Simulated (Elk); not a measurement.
# Density of states of Ge

```xyz
2
Lattice="-2.5745 2.5745 1.3974 2.5745 -2.5745 1.3974 2.5745 2.5745 -1.3974" Properties=species:S:1:pos:R:3 pbc="T T T"
Ge    2.5745    0.0000    0.6987
Ge    0.0000    0.0000    1.3974
```

The cell is the one relaxed in the Materials Project (mp-78), not relaxed further here; entries there can be hypothetical.

All numbers below come from Elk 11.2.3 with local patches, DFT, PBE, all-electron APW+lo, Dirac cores, scalar-relativistic bands.

The runs use a Γ-centred 12×12×12 k mesh, Fermi–Dirac smearing of 0.0544 eV, R·Kmax = 8 on the mean sphere radius, lmax = 10, no spin polarisation; no run of a second program bears this one out, and levels, gaps and moments can depend on Elk's basis and start.

Q: Which of the resolved shells contributes most within 0.3 eV of the Fermi level?

A: Ge p, with 43 % of all states there; Ge s follows with 10 %.

Q: Tabulate the density of states.

A: States per eV and cell, averaged over 0.6 eV, from -12.5 to 6.4 eV, with energies (bin centres) from the Fermi level; empty bins are left out. The partial columns, the largest 5 alone, are parts inside the muffin-tin spheres by angular momentum, or the part between the spheres (interstitial), summed over atoms of an element.
| E (eV) | total | interstitial | Ge p | Ge s | Ge d | Ge f |
| --- | --- | --- | --- | --- | --- | --- |
| -12.3 | 0.26 | 0.11 | 0.01 | 0.14 | 0.00 | 0.00 |
| -11.7 | 0.33 | 0.14 | 0.02 | 0.17 | 0.00 | 0.00 |
| -11.1 | 0.40 | 0.16 | 0.02 | 0.21 | 0.00 | 0.00 |
| -10.5 | 0.45 | 0.18 | 0.03 | 0.23 | 0.00 | 0.00 |
| -10.0 | 0.51 | 0.20 | 0.04 | 0.26 | 0.00 | 0.00 |
| -9.4 | 0.59 | 0.23 | 0.05 | 0.31 | 0.01 | 0.00 |
| -8.8 | 0.75 | 0.27 | 0.06 | 0.41 | 0.01 | 0.00 |
| -8.2 | 0.85 | 0.29 | 0.06 | 0.48 | 0.01 | 0.00 |
| -7.6 | 0.57 | 0.19 | 0.05 | 0.32 | 0.01 | 0.00 |
| -7.1 | 0.43 | 0.14 | 0.05 | 0.23 | 0.01 | 0.00 |
| -6.5 | 0.50 | 0.17 | 0.07 | 0.26 | 0.01 | 0.00 |
| -5.9 | 0.47 | 0.16 | 0.08 | 0.22 | 0.01 | 0.00 |
| -5.3 | 0.40 | 0.16 | 0.09 | 0.15 | 0.00 | 0.00 |
| -4.8 | 0.44 | 0.19 | 0.13 | 0.11 | 0.01 | 0.00 |
| -4.2 | 0.77 | 0.37 | 0.28 | 0.11 | 0.01 | 0.00 |
| -3.6 | 0.79 | 0.38 | 0.30 | 0.10 | 0.02 | 0.00 |
| -3.0 | 0.77 | 0.36 | 0.31 | 0.08 | 0.02 | 0.00 |
| -2.4 | 0.88 | 0.41 | 0.38 | 0.06 | 0.02 | 0.00 |
| -1.9 | 1.14 | 0.52 | 0.52 | 0.06 | 0.03 | 0.00 |
| -1.3 | 0.96 | 0.43 | 0.44 | 0.05 | 0.03 | 0.00 |
| -0.7 | 0.84 | 0.37 | 0.38 | 0.06 | 0.03 | 0.00 |
| -0.1 | 0.79 | 0.34 | 0.34 | 0.07 | 0.03 | 0.00 |
| 0.5 | 0.80 | 0.33 | 0.33 | 0.09 | 0.04 | 0.00 |
| 1.0 | 0.81 | 0.33 | 0.33 | 0.10 | 0.04 | 0.00 |
| 1.6 | 0.68 | 0.28 | 0.27 | 0.09 | 0.04 | 0.00 |
| 2.2 | 0.85 | 0.35 | 0.34 | 0.10 | 0.05 | 0.01 |
| 2.8 | 1.00 | 0.41 | 0.40 | 0.11 | 0.06 | 0.01 |
| 3.3 | 0.93 | 0.41 | 0.36 | 0.09 | 0.07 | 0.01 |
| 3.9 | 1.01 | 0.48 | 0.37 | 0.06 | 0.09 | 0.01 |
| 4.5 | 1.14 | 0.52 | 0.44 | 0.06 | 0.10 | 0.01 |
| 5.1 | 1.36 | 0.60 | 0.57 | 0.07 | 0.11 | 0.02 |
| 5.7 | 1.23 | 0.52 | 0.54 | 0.06 | 0.10 | 0.01 |
| 6.2 | 1.04 | 0.43 | 0.47 | 0.04 | 0.08 | 0.01 |

Timing: a run of the Elk calculation behind this (2 atoms in its input) took 2.5 min on one thread of Arm Neoverse N1. Command: `OMP_NUM_THREADS=1 elk`. The host was shared, so the time is rough.
